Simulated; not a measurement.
# HfS2 (P-3m1): settings compared

Aim: see how the results for HfS2 move with the level of theory and the settings. Levels: PBE, PBEsol+D3(BJ), PBEsol+D4. Tasks: single point, relaxation of cell and atoms.

Everything below comes from runs of the program. Logs are shortened: lines on timing, memory, paths and dates and some standing lists are left out, and cuts for length are marked.

## Step 1: The crystal as given

Symmetry: P-3m1, No. 164, trigonal system. Conventional cell: a = 3.640 Å, b = 3.640 Å, c = 6.056 Å, α = 90.00°, β = 90.00°, γ = 120.00°. Hf (site symmetry -3m) has 6 S at 2.54 Å as nearest neighbours. S (site symmetry 3m) has 3 Hf at 2.54 Å as nearest neighbours.

The cell is a database's computed one.

## Step 2: Single point, PBE

input.yaml reads:

```yaml
crystal:
  lattice:
    - [3.63966418, 0.0, 0.0]
    - [-1.81983209, 3.1520416411, 0.0]
    - [0.0, 0.0, 6.05556247]
  atoms:
    - { symbol: Hf, position: [0.0, 0.0, 0.0] }
    - { symbol: S, position: [0.3333333333, 0.6666666667, 0.23604795] }
    - { symbol: S, position: [0.6666666667, 0.3333333333, 0.76395205] }
hamiltonian:
  xc: pbe
  pseudopotentials: { kind: paw }
kpoints:
  mp_grid: { grid: [8, 8, 5] }
scf:
  occupations: { method: gaussian, width: 0.013 }
output:
  forces: true
  stress: true
  eigenvalues: true
  write_density: true
  write_potential: true
  elf: true
  volumetric_format: npy
```

Potentials or basis: built-in PAW.

Run with:

```console
dft run input.yaml --threads 2 --pin off --max-ram 5632MiB --backend cpu --events-out ev --progress --plain --runs-dir out
```

The log of the run:

```text
Warning: RAYON_NUM_THREADS=2 ignored (pool sized by the plan → 2); use --threads N
Engine: dft, x86_64-unknown-linux-gnu
Pseudopotentials: kind: paw
Pseudopotential: Hf, paw, valence charge 26, recommended cutoff 420 eV (normal), Hf.paw
Pseudopotential: S, paw, valence charge 6, recommended cutoff 420 eV (normal), S.paw
Functional definition: PBE
  parameter kappa = 0.804
  parameter beta = 0.06672455060314922
  exchange = pbe_x(kappa = kappa, mu = beta*pi^2/3)
  correlation = pbe_c(beta = beta)
Crystal: 3 atoms, lattice volume = 69.472 Å³
Basis set: ecut = 420 eV, 1317 PW (Γ), exchange–correlation on 50×50×90 points (8 copies of the dense FFT grid, shifted against one another)
Bands: 23, of which v1, the nominal top of the filled ones, is band 19 counted from 1 (18 counted from 0)
Symmetry: 12 space group operations
Space group: P-3m1 (ITA 164), of the structure as read, at distance tolerance 4.1e-5 Å
k-points: 40 of 320
Non-local potential: Hf, projectors of the file, l = 0: 3, l = 1: 2, l = 2: 2, l = 3: 3
Non-local potential: S, projectors of the file, l = 0: 2, l = 1: 2, l = 2: 2
PAW form: soft (Blöchl's): semilocal exchange-correlation on the pseudo side does not see the compensation charge
PAW one-centre angular grid: Hf, 590 points (default); XC on 64 Gauss nodes
PAW one-centre angular grid: S, 110 points (default); XC on 64 Gauss nodes
Initial density: superposition of atomic densities (neutral atoms: chi_scale 0, normalization atom), corrected by the library's trained network
Initial wavefunctions: pseudopotential atomic-orbital guess
Functional: x = pbe(κ = 0.804, μ = 0.2195149727645171), c = pbe(β = 0.06672455060314922)
SCF iter   1: F=—  HF=-17530.187256 eV  |F-HF|=—  |Δ(HF+E_count)|=         —  Δρ=1.36e-3  dr2=6.39e-4  ethr=1.77e-3  ⟨swp⟩=6.0  Hψ=3975  notcnv=0
preconditioner: auto → Resta (q_TF=auto, 2.467 Å⁻¹)  ε∞=5.3  [insulator: Δε(μ)=1.197 eV  Ē_g=11.728 eV  σ=0.013 eV  W_gap=1.00  n_scr=22 (ndim 8)  ℏωp=24.4 eV  f_vac=0.109  D(μ)=0.00/eV (n_scr^D=0)  ε∞_Penn≈5.3]
SCF iter   2: F=—  HF=-17530.186719 eV  |F-HF|=—  |Δ(HF+E_count)|=   5.38e-4  Δρ=8.14e-4  dr2=2.62e-4  ethr=1.68e-6  ⟨swp⟩=2.9  Hψ=2185  notcnv=0
SCF iter   3: F=—  HF=-17530.187078 eV  |F-HF|=—  |Δ(HF+E_count)|=   3.60e-4  Δρ=1.73e-4  dr2=5.16e-5  ethr=6.89e-7  ⟨swp⟩=2.0  Hψ=1674  notcnv=0
SCF iter   4: F=—  HF=-17530.187035 eV  |F-HF|=—  |Δ(HF+E_count)|=   4.37e-5  Δρ=1.07e-4  dr2=2.05e-5  ethr=1.36e-7  ⟨swp⟩=2.9  Hψ=1967  notcnv=0
SCF iter   5: F=—  HF=-17530.187040 eV  |F-HF|=—  |Δ(HF+E_count)|=   5.86e-6  Δρ=7.43e-5  dr2=6.87e-6  ethr=5.40e-8  ⟨swp⟩=2.0  Hψ=1490  notcnv=0
SCF iter   6: F=—  HF=-17530.187041 eV  |F-HF|=—  |Δ(HF+E_count)|=   3.12e-7  Δρ=2.14e-5  dr2=4.99e-7  ethr=1.81e-8  ⟨swp⟩=2.0  Hψ=1495  notcnv=0
SCF iter   7: F=-17530.187041 eV  HF=-17530.187041 eV  |F-HF|=1.46e-10  |Δ(HF+E_count)|=   6.92e-7  Δρ=7.29e-6  dr2=7.26e-8  ethr=2.63e-10  ⟨swp⟩=6.9  Hψ=6462  notcnv=0
SCF 1 converged in 7 iterations: F = -17530.187041 eV  dr2 = 7.26e-8
SCF converged after 7 iterations
Free energy (F): -17530.187041 eV
Harris-Foulkes:  -17530.187041 eV  (|F-HF|=1.46e-10)
Internal energy: -17530.187041 eV  (E = F + TS)
E sigma→0 (E₀):  -17530.187041 eV
Fermi energy:    9.020424 eV
--- Per-component energies (eV) ---
  E_band       = -229.907043
  E_kinetic    = 634.544629
  E_local      = -8468.096382  (includes V_loc(G=0)·N_el)
  E_nonlocal   = -1186.848058
  E_hartree    = 3908.111819
  E_xc         = -494.159272
  E_vxc        = -440.856699  (∫ρ·V_xc dr)
  E_paw        = -8127.435346  (= ΣΔE_a)
  E_vpaw       = 1415.139276  (= ΣTr[D̂ρ^β])
  E_aug_tail   = 0.000002  (compensation charges beyond the density's cutoff)
  E_ewald      = -3796.304433
  E_smearing   = -0.000000  (= −TS)
  E_closure    = -0.000000  (closes the sum)
  Σ components = -17530.187041   (vs F -17530.187041, Δ=0.00e0)
--- Forces (eV/Å), atoms counted from 1 ---
  atom   1  Hf     0.00000000     0.00000000     0.00000000
  atom   2  S     -0.00000000    -0.00000000     0.21612587
  atom   3  S     -0.00000000     0.00000000    -0.21612587
  max |Σ_I F_I| component: 3.70e-17 eV/Å
--- Stress (GPa, compression-positive) ---
        1.580135       0.000000       0.000000
        0.000000       1.580135       0.000000
        0.000000       0.000000       2.419715
  P = ⅓ Tr σ = 1.8600 GPa (18.600 kbar)
--- Band table (eV; the first three rows and the last of 40) ---
  k-point 0: bands = ["-53.5234", "-22.2125", "-22.0987", "-22.0987", "-4.5860", "-3.6509", "-3.4814", "-3.4621", "-3.4621", "-3.4545", "-3.4545", "-3.4400", "-2.7397", "3.8715", "5.6558", "5.6558", "8.3617", "8.3850", "8.3850", "10.4402", "10.4402", "11.1242", "13.9357"]
  k-point 1: bands = ["-53.5234", "-22.2126", "-22.0987", "-22.0987", "-4.5372", "-3.6652", "-3.4814", "-3.4621", "-3.4621", "-3.4545", "-3.4545", "-3.4400", "-2.8162", "4.1195", "5.6646", "5.6646", "7.8465", "8.3541", "8.3541", "10.4299", "10.4299", "11.2552", "14.0991"]
  k-point 2: bands = ["-53.5234", "-22.2127", "-22.0987", "-22.0987", "-4.4454", "-3.6991", "-3.4814", "-3.4622", "-3.4622", "-3.4545", "-3.4545", "-3.4400", "-2.9394", "4.6450", "5.6790", "5.6790", "6.9994", "8.3047", "8.3047", "10.4132", "10.4132", "11.3659", "14.2774"]
  k-point 39: bands = ["-53.5165", "-22.2540", "-22.2021", "-22.1711", "-3.5758", "-3.5422", "-3.4704", "-3.4656", "-3.4641", "-3.4601", "-3.4454", "-3.0514", "-2.8452", "4.2768", "4.8782", "5.3373", "6.2535", "6.5710", "6.9023", "10.9259", "11.9226", "12.1505", "14.1359"]
```

It took 3 s on 2 threads of Intel Xeon at 2.70GHz, shared host; peak memory 0.4 GiB.

Results:

| Quantity | Value |
| --- | --- |
| Free energy | -17530.1870 eV |
| Pressure | 1.9 GPa |
| Largest force | 0.216 eV/Å |
| Band gap on the k mesh | 1.20 eV, indirect (least direct gap 1.92 eV) |

Forces in eV/Å, atoms in the order of the input:
```
Hf   0.000  0.000  0.000
S    0.000  0.000  0.216
S    0.000  0.000 -0.216
```

Stress tensor (GPa, compression positive):
```
1.58 0.00 0.00
0.00 1.58 0.00
0.00 0.00 2.42
```

Caveat: odd divisions of the mesh miss points on the zone boundary, where band edges often lie, so the gap on the mesh can be too wide; spin-orbit coupling is left out, which moves the levels of the heavy elements; this functional lacks dispersion, which binds the layers, so the pressure and a relaxed spacing across them are unreliable.

## Step 3: Single point, PBE

Edit input.yaml of step 2 so:

```diff
@@ -15,3 +15,3 @@
 scf:
-  occupations: { method: gaussian, width: 0.013 }
+  occupations: { method: gaussian, width: 0.014 }
 output:
@@ -20,5 +20 @@
   eigenvalues: true
-  write_density: true
-  write_potential: true
-  elf: true
-  volumetric_format: npy
```

Potentials or basis: built-in PAW.

Run with:

```console
dft run input.yaml --threads 2 --pin off --max-ram 5632MiB --backend cpu --events-out ev --progress --plain --runs-dir out
```

The log of the run:

```text
Warning: RAYON_NUM_THREADS=2 ignored (pool sized by the plan → 2); use --threads N
[... 9 set-up lines as earlier in the session ...]
Crystal: 3 atoms, lattice volume = 69.472 Å³
Basis set: ecut = 420 eV, 1317 PW (Γ), exchange–correlation on 50×50×90 points (8 copies of the dense FFT grid, shifted against one another)
Bands: 23, of which v1, the nominal top of the filled ones, is band 19 counted from 1 (18 counted from 0)
[... 2 set-up lines as earlier in the session ...]
k-points: 40 of 320
[... 8 set-up lines as earlier in the session ...]
SCF iter   1: F=—  HF=-17530.187256 eV  |F-HF|=—  |Δ(HF+E_count)|=         —  Δρ=1.36e-3  dr2=6.39e-4  ethr=1.77e-3  ⟨swp⟩=6.0  Hψ=3975  notcnv=0
preconditioner: auto → Resta (q_TF=auto, 2.467 Å⁻¹)  ε∞=5.3  [insulator: Δε(μ)=1.197 eV  Ē_g=11.728 eV  σ=0.014 eV  W_gap=1.00  n_scr=22 (ndim 8)  ℏωp=24.4 eV  f_vac=0.109  D(μ)=0.00/eV (n_scr^D=0)  ε∞_Penn≈5.3]
SCF iter   2: F=—  HF=-17530.186719 eV  |F-HF|=—  |Δ(HF+E_count)|=   5.38e-4  Δρ=8.14e-4  dr2=2.62e-4  ethr=1.68e-6  ⟨swp⟩=2.9  Hψ=2157  notcnv=0
SCF iter   3: F=—  HF=-17530.187078 eV  |F-HF|=—  |Δ(HF+E_count)|=   3.60e-4  Δρ=1.73e-4  dr2=5.17e-5  ethr=6.89e-7  ⟨swp⟩=2.0  Hψ=1668  notcnv=0
SCF iter   4: F=—  HF=-17530.187035 eV  |F-HF|=—  |Δ(HF+E_count)|=   4.38e-5  Δρ=1.07e-4  dr2=2.05e-5  ethr=1.36e-7  ⟨swp⟩=2.9  Hψ=1954  notcnv=0
SCF iter   5: F=—  HF=-17530.187040 eV  |F-HF|=—  |Δ(HF+E_count)|=   5.86e-6  Δρ=7.43e-5  dr2=6.88e-6  ethr=5.40e-8  ⟨swp⟩=2.0  Hψ=1490  notcnv=0
SCF iter   6: F=—  HF=-17530.187041 eV  |F-HF|=—  |Δ(HF+E_count)|=   3.11e-7  Δρ=2.14e-5  dr2=4.99e-7  ethr=1.81e-8  ⟨swp⟩=2.0  Hψ=1495  notcnv=0
SCF iter   7: F=-17530.187041 eV  HF=-17530.187041 eV  |F-HF|=1.02e-9  |Δ(HF+E_count)|=   6.91e-7  Δρ=7.24e-6  dr2=7.15e-8  ethr=2.63e-10  ⟨swp⟩=3.1  Hψ=3888  notcnv=0
SCF 1 converged in 7 iterations: F = -17530.187041 eV  dr2 = 7.15e-8
SCF converged after 7 iterations
Free energy (F): -17530.187041 eV
Harris-Foulkes:  -17530.187041 eV  (|F-HF|=1.02e-9)
Internal energy: -17530.187041 eV  (E = F + TS)
E sigma→0 (E₀):  -17530.187041 eV
Fermi energy:    9.020424 eV
--- Per-component energies (eV) ---
  E_band       = -229.907033
  E_kinetic    = 634.544619
  E_local      = -8468.096254  (includes V_loc(G=0)·N_el)
  E_nonlocal   = -1186.848117
  E_hartree    = 3908.111692
  E_xc         = -494.159271
  E_vxc        = -440.856697  (∫ρ·V_xc dr)
  E_paw        = -8127.435279  (= ΣΔE_a)
  E_vpaw       = 1415.139283  (= ΣTr[D̂ρ^β])
  E_aug_tail   = 0.000002  (compensation charges beyond the density's cutoff)
  E_ewald      = -3796.304433
  E_smearing   = -0.000000  (= −TS)
  E_closure    = -0.000000  (closes the sum)
  Σ components = -17530.187041   (vs F -17530.187041, Δ=0.00e0)
--- Forces (eV/Å), atoms counted from 1 ---
  atom   1  Hf     0.00000000     0.00000000     0.00000000
  atom   2  S      0.00000000    -0.00000000     0.21612644
  atom   3  S      0.00000000     0.00000000    -0.21612644
  max |Σ_I F_I| component: 5.55e-17 eV/Å
--- Stress (GPa, compression-positive) ---
        1.580145       0.000000       0.000000
        0.000000       1.580145       0.000000
        0.000000       0.000000       2.419719
  P = ⅓ Tr σ = 1.8600 GPa (18.600 kbar)
--- Band table (eV; the first three rows and the last of 40) ---
  k-point 0: bands = ["-53.5234", "-22.2125", "-22.0987", "-22.0987", "-4.5860", "-3.6509", "-3.4814", "-3.4621", "-3.4621", "-3.4545", "-3.4545", "-3.4400", "-2.7397", "3.8715", "5.6558", "5.6558", "8.3617", "8.3850", "8.3850", "10.4402", "10.4402", "11.1242", "13.9357"]
  k-point 1: bands = ["-53.5234", "-22.2126", "-22.0987", "-22.0987", "-4.5372", "-3.6652", "-3.4814", "-3.4621", "-3.4621", "-3.4545", "-3.4545", "-3.4400", "-2.8162", "4.1195", "5.6646", "5.6646", "7.8465", "8.3541", "8.3541", "10.4299", "10.4299", "11.2552", "14.0991"]
  k-point 2: bands = ["-53.5234", "-22.2127", "-22.0987", "-22.0987", "-4.4454", "-3.6991", "-3.4814", "-3.4622", "-3.4622", "-3.4545", "-3.4545", "-3.4400", "-2.9394", "4.6450", "5.6790", "5.6790", "6.9994", "8.3047", "8.3047", "10.4132", "10.4132", "11.3659", "14.2774"]
  k-point 39: bands = ["-53.5165", "-22.2540", "-22.2020", "-22.1711", "-3.5758", "-3.5422", "-3.4704", "-3.4656", "-3.4641", "-3.4601", "-3.4454", "-3.0514", "-2.8452", "4.2768", "4.8782", "5.3373", "6.2535", "6.5710", "6.9023", "10.9259", "11.9226", "12.1505", "14.1359"]
```

Wall time 1.8 s (2 threads of Intel Xeon at 2.70GHz, shared host); peak memory 0.4 GiB.

Results:

```yaml
Free_energy: -17530.1870 eV
Pressure: 1.9 GPa
Largest_force: 0.216 eV/Å
Band_gap_on_the_k_mesh: 1.20 eV, indirect (least direct gap 1.92 eV)
```

Forces on the atoms (eV/Å):
```
Hf   0.000  0.000  0.000
S    0.000  0.000  0.216
S    0.000  0.000 -0.216
```

Caveat: odd divisions of the mesh miss points on the zone boundary, where band edges often lie, so the gap on the mesh can be too wide; spin-orbit coupling is left out, which moves the levels of the heavy elements; this functional lacks dispersion, which binds the layers, so the pressure and a relaxed spacing across them are unreliable.

(Continued in part 2 of 3.)
